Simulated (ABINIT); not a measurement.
# AlP (F-43m) in ABINIT: settings compared

Aim: see how the results for AlP move with the level of theory and the settings. Levels: PBE, PBE-EpsX. Tasks: dielectric tensor, single point.

Everything below comes from runs of ABINIT 10.8.3 (patched build). Logs are shortened: lines on timing, memory, paths and dates and some standing lists are left out, and cuts for length are marked. The log counts tension as positive stress, the text compression.

**What was measured.**

From a printed reference work, textbook, for a bulk crystal of AlP: high-frequency dielectric constant 7.56.

From a printed reference work, data compilation, for a bulk crystal of AlP at 4.2 K: band gap 2.505 eV (indirect).

The results are compared with them further down.

## Step 1: Starting point

Symmetry: F-43m, No. 216, cubic system. The conventional cell has a = 5.451 Å, b = 5.451 Å, c = 5.451 Å, α = 90.00°, β = 90.00°, γ = 90.00°. P (site symmetry -43m) is surrounded by 4 Al at 2.36 Å. Al (site symmetry -43m) has 4 P at 2.36 Å as nearest neighbours.

## Step 2: Dielectric tensor, PBE

run.abi reads:

```
ndtset 3

pp_dirpath "./"
pseudos "P.upf, Al.upf"

acell 3*1.0
rprim
     0.0000000000     5.1504485527     5.1504485527
     5.1504485527     0.0000000000     5.1504485527
     5.1504485527     5.1504485527     0.0000000000
ntypat 2
znucl 15 13
natom 2
typat 1 2
xred
            3/4            3/4            3/4
            0.0            0.0            0.0

ecut 16.0

ngkpt 4 4 4
nshiftk 4
shiftk
     0.5000000000     0.5000000000     0.5000000000
     0.5000000000     0.0000000000     0.0000000000
     0.0000000000     0.5000000000     0.0000000000
     0.0000000000     0.0000000000     0.5000000000

ixc 11

nband 4
occopt 1

nstep 80
diemac 6.0

prteig 0
prtebands 0
prtwf 0
prtden 0
prtpot 0

kptopt1 1
tolvrs1 1.0e-15
prtwf1 1

iscf2 -3
rfelfd2 2
rfdir2 1 1 1
getwfk2 1
kptopt2 2
nqpt2 1
qpt2 0.0 0.0 0.0
tolwfr2 1.0e-18
prtwf2 1

rfelfd3 3
rfdir3 1 1 1
getwfk3 1
getddk3 2
kptopt3 2
nqpt3 1
qpt3 0.0 0.0 0.0
tolvrs3 1.0e-8
```

mrgddb.in reads:

```
merged_DDB
AlP
2
runo_DS1_DDB
runo_DS3_DDB
```

anaddb.abi reads:

```
ddb_filepath "merged_DDB"
output_file "anaddb.abo"
outdata_prefix "ana"
asr 2
chneut 1
dipdip 1
dieflag 2
enunit 0
```

Potentials or basis: PseudoDojo NC SR PBE v0.4.1 standard.

The run is started by

```
> mpirun --bind-to none -np 4 abinit run.abi > log 2>&1
> mrgddb < mrgddb.in > mrgddb.log 2>&1
> anaddb anaddb.abi > anaddb.log 2>&1
```

run.abo:

```text
.Version 10.8.3 of ABINIT
 DATASET    1 : space group F-4 3 m (#216); Bravais cF (face-center cubic)
================================================================================
 Values of the parameters that define the memory need for DATASET  1.
     intxc =       0    ionmov =       0      iscf =       7    lmnmax =       6
     lnmax =       6     mgfft =      30  mpssoang =       3    mqgrid =    3001
     natom =       2  nloc_mem =       1    nspden =       1   nspinor =       1
    nsppol =       1      nsym =      24    n1xccc =    2501    ntypat =       2
    occopt =       1   xclevel =       2
       mpw =         854          nfft =       27000          nkpt =          10
================================================================================
================================================================================

 DATASET    2 : space group F-4 3 m (#216); Bravais cF (face-center cubic)
================================================================================
 Values of the parameters that define the memory need for DATASET  2 (RF).
     intxc =       0      iscf =      -3    lmnmax =       6     lnmax =       6
     mgfft =      30  mpssoang =       3    mqgrid =    3001     natom =       2
  nloc_mem =       1    nspden =       1   nspinor =       1    nsppol =       1
      nsym =      24    n1xccc =    2501    ntypat =       2    occopt =       1
   xclevel =       2
      nfft =       27000          nkpt =         128
================================================================================
================================================================================

 DATASET    3 : space group F-4 3 m (#216); Bravais cF (face-center cubic)
================================================================================
 Values of the parameters that define the memory need for DATASET  3 (RF).
     intxc =       0      iscf =       7    lmnmax =       6     lnmax =       6
     mgfft =      30  mpssoang =       3    mqgrid =    3001     natom =       2
  nloc_mem =       1    nspden =       1   nspinor =       1    nsppol =       1
      nsym =      24    n1xccc =    2501    ntypat =       2    occopt =       1
   xclevel =       2
      nfft =       27000          nkpt =         128
================================================================================
================================================================================

--------------------------------------------------------------------------------
------------- Echo of variables that govern the present computation ------------
--------------------------------------------------------------------------------
 -outvars: echo values of preprocessed input variables --------
            acell      1.0000000000E+00  1.0000000000E+00  1.0000000000E+00 Bohr
              amu      3.09737620E+01  2.69815390E+01
           diemac      6.00000000E+00
             ecut      1.60000000E+01 Hartree
           getddk1          0
           getddk2          0
           getddk3          2
           getwfk1          0
[... 541 lines left out ...]
    (  non-var. 2DEtotal :   -1.7622148866E+02 Ha)
================================================================================

 ---- first-order wavefunction calculations are completed ----

 ==> Compute Derivative Database <==
 The violation of the charge neutrality conditions
 by the effective charges is as follows :
    atom        electric field
 displacement     direction
       1               1       -0.039845        0.000000
       1               2       -0.000000        0.000000
       1               3       -0.000000        0.000000
       2               1       -0.000000        0.000000
       2               2       -0.039845        0.000000
       2               3        0.000000        0.000000
       3               1        0.000000        0.000000
       3               2        0.000000        0.000000
       3               3       -0.039845        0.000000

 Effective charge tensors after
 imposition of the charge neutrality (if requested by user),
 and eventual restriction to some part :
   atom    displacement
         1         1   -2.219279E+00   -1.371205E-15   -6.389663E-16
         1         2   -7.050709E-16   -2.219279E+00    6.376452E-16
         1         3    7.050709E-16    1.371205E-15   -2.219279E+00
         2         1    2.219279E+00    1.371205E-15    6.389663E-16
         2         2    7.050709E-16    2.219279E+00   -6.376452E-16
         2         3   -7.050709E-16   -1.371205E-15    2.219279E+00
 Now, the imaginary part of the dynamical matrix is zeroed

  Dielectric tensor, in cartesian coordinates,
     j1       j2             matrix element
  dir pert dir pert     real part    imaginary part

   1    4   1    4         8.2606028290        -0.0000000000

   2    4   2    4         8.2606028290        -0.0000000000

   3    4   3    4         8.2606028290        -0.0000000000

  Effective charges, in cartesian coordinates,
  (from electric field response)
   if specified in the inputs, charge neutrality has been imposed
     j1       j2             matrix element
  dir pert dir pert     real part    imaginary part

   1    1   1    4        -2.2192787859         0.0000000000
   1    2   1    4         2.2192787859         0.0000000000

   2    1   2    4        -2.2192787859         0.0000000000
   2    2   2    4         2.2192787859         0.0000000000

   3    1   3    4        -2.2192787859         0.0000000000
   3    2   3    4         2.2192787859         0.0000000000

== END DATASET(S) ==============================================================
================================================================================

 -outvars: echo values of variables after computation  --------
            acell      1.0000000000E+00  1.0000000000E+00  1.0000000000E+00 Bohr
           etotal1    -9.2882266612E+00
           etotal2    -8.5583697384E+00
           etotal3    -1.7622148958E+02
            fcart1    -0.0000000000E+00 -0.0000000000E+00 -0.0000000000E+00
                      -0.0000000000E+00 -0.0000000000E+00 -0.0000000000E+00
            fcart3     0.0000000000E+00  0.0000000000E+00  0.0000000000E+00
                       0.0000000000E+00  0.0000000000E+00  0.0000000000E+00
            rprim      0.0000000000E+00  5.1504485527E+00  5.1504485527E+00
                       5.1504485527E+00  0.0000000000E+00  5.1504485527E+00
                       5.1504485527E+00  5.1504485527E+00  0.0000000000E+00
           strten1    -8.6188706415E-05 -8.6188706415E-05 -8.6188706415E-05
                       0.0000000000E+00  0.0000000000E+00  0.0000000000E+00
           strten3     0.0000000000E+00  0.0000000000E+00  0.0000000000E+00
                       0.0000000000E+00  0.0000000000E+00  0.0000000000E+00
           xangst      4.0882499973E+00  4.0882499973E+00  4.0882499973E+00
                       0.0000000000E+00  0.0000000000E+00  0.0000000000E+00
             xred      7.5000000000E-01  7.5000000000E-01  7.5000000000E-01
                       0.0000000000E+00  0.0000000000E+00  0.0000000000E+00
 Calculation completed.
```

Wall time 14 s (4 MPI ranks of Arm Neoverse V2, shared host); peak memory 0.28 GiB.

Results:

- Free energy: -252.7455 eV
- Pressure: 2.5 GPa
- Electronic dielectric tensor (diagonal): 8.26
- Born charges (mean of the diagonal): P -2.22; Al +2.22 e

Electronic dielectric tensor:
```
8.26 0.00 0.00
0.00 8.26 0.00
0.00 0.00 8.26
```

Born effective charge tensors (e):
atom 1, P
```
-2.22  0.00  0.00
 0.00 -2.22  0.00
 0.00  0.00 -2.22
```
atom 2, Al
```
2.22 0.00 0.00
0.00 2.22 0.00
0.00 0.00 2.22
```

## Step 3: Single point, PBE-EpsX

run.abi reads:

```
pp_dirpath "./"
pseudos "15_P_5_1.8_1.9_pbe_n_v1.0.psp8, 13_Al_3_1.9_1.9_pbe_n_v1.0.psp8"

acell 3.8544390642 3.8544390642 3.8544390642 Angstrom
rprim
     0.0000000000     0.7071067812     0.7071067812
     0.7071067812     0.0000000000     0.7071067812
     0.7071067812     0.7071067812     0.0000000000
ntypat 2
znucl 15 13
natom 2
typat 1 2
xred
     0.7500000000     0.7500000000     0.7500000000
     0.0000000000     0.0000000000     0.0000000000

ecut 14.0

kptopt 1
ngkpt 8 8 8
nshiftk 1
shiftk 0.0 0.0 0.0

ixc 41
hyb_mixing 0.1211
fockdownsampling 2 2 2

nband 8
occopt 3
tsmear 0.00183747

nstep 60
toldfe 1.0e-7

iomode 3
prtwf 0
prtden 0
prteig 0
prtebands 0
enunit 2
```

Potentials or basis: SPMS NC PBE v1.0.

The run is started by

```
> mpirun --bind-to none -np 4 abinit run.abi > log 2>&1
```

run.abo:

```text
.Version 10.8.3 of ABINIT
 Symmetries : space group F-4 3 m (#216); Bravais cF (face-center cubic)
================================================================================
 Values of the parameters that define the memory need of the present run
     intxc =       0    ionmov =       0      iscf =       7    lmnmax =       6
     lnmax =       6     mgfft =      27  mpssoang =       3    mqgrid =    3001
     natom =       2  nloc_mem =       1    nspden =       1   nspinor =       1
    nsppol =       1      nsym =      24    n1xccc =    2501    ntypat =       2
    occopt =       3   xclevel =       2
       mpw =         701          nfft =       19683          nkpt =          29
================================================================================
================================================================================

--------------------------------------------------------------------------------
------------- Echo of variables that govern the present computation ------------
--------------------------------------------------------------------------------
[... 192 lines left out ...]
total_energy_dc     : -9.28360469791079E+00
...

== END DATASET(S) ==============================================================
================================================================================

 -outvars: echo values of variables after computation  --------
            acell      7.2838342003E+00  7.2838342003E+00  7.2838342003E+00 Bohr
           etotal     -9.2836017537E+00
            fcart      9.9999999999E+99  9.9999999999E+99  9.9999999999E+99
                       9.9999999999E+99  9.9999999999E+99  9.9999999999E+99
            rprim      0.0000000000E+00  7.0710678120E-01  7.0710678120E-01
                       7.0710678120E-01  0.0000000000E+00  7.0710678120E-01
                       7.0710678120E-01  7.0710678120E-01  0.0000000000E+00
           strten      9.9999999999E+99  9.9999999999E+99  9.9999999999E+99
                       9.9999999999E+99  9.9999999999E+99  9.9999999999E+99
           xangst      4.0882500000E+00  4.0882500000E+00  4.0882500000E+00
                       0.0000000000E+00  0.0000000000E+00  0.0000000000E+00
             xred      7.5000000000E-01  7.5000000000E-01  7.5000000000E-01
                       0.0000000000E+00  0.0000000000E+00  0.0000000000E+00
 Calculation completed.
```

Run time: 4.5 min. Hardware: 4 MPI ranks of Arm Neoverse V2, shared host; peak memory 0.24 GiB.

Results:

| Quantity | Value |
| --- | --- |
| Free energy | -252.6197 eV |
| Band gap on the k mesh | 2.25 eV, indirect (least direct gap 4.15 eV) |
| Valence electrons inside the program's atomic spheres | P 2.84; Al 0.88 |

Caveat: the potentials were made for another functional, which shifts forces and pressure.

## Step 4: Against experiment

Step 2. Against the measured high-frequency dielectric constant of AlP, 7.56 (a printed reference work, textbook), the calculated 8.26 is off by +9.3 %.

Step 3. Measured gap of AlP: 2.505 eV (indirect; 4.2 K; a printed reference work, data compilation). This calculation gives 2.25 eV (-0.25 eV). The value is that of PBE-EpsX on a finite k mesh, which can miss the band edges, without temperature or zero-point motion.
